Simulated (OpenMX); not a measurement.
## YS: single point with PBE

The system is YS.

```
Y S
1.0
     0.00000    2.74365    2.74365
     2.74365    0.00000    2.74365
     2.74365    2.74365    0.00000
Y S
1 1
Direct
  0.50000 0.50000 0.50000
  0.00000 0.00000 0.00000
```

```
Program             : OpenMX 3.8.5
Task                : single point
Functional          : PBE
Potentials or basis : OpenMX 2013 PBE set, Y8.0-s3p2d2, S7.0-s2p2d1f1, grid cutoff 400 Ry
k mesh              : 9 × 9 × 9
Occupations         : fermi-dirac, width 0.05 eV
Spin                : no spin polarisation
```

```json
{
 "Pressure": "3.6 GPa",
 "Band gap on the k mesh": "none (metal or under the smearing width)",
 "Mulliken charges": "Y +0.74; S -0.74 e"
}
```

Levels at points of the mesh, in eV from the Fermi level:
```
           k point  band 5  band 6  band 7  band 8  band 9  band 10  band 11  band 12  band 13  band 14
(0.00, 0.00, 0.00)  -15.11   -3.39   -3.39   -3.39   -0.24    -0.23    -0.23     0.59     0.59     1.59
```

Run time: 82 s on 1 thread of Arm Neoverse V2, on a shared host, peak memory 0.83 GiB.

Caveat: Mulliken charges move with the basis; the basis of atomic orbitals isn't converged, which shifts pressures, moduli and gaps.
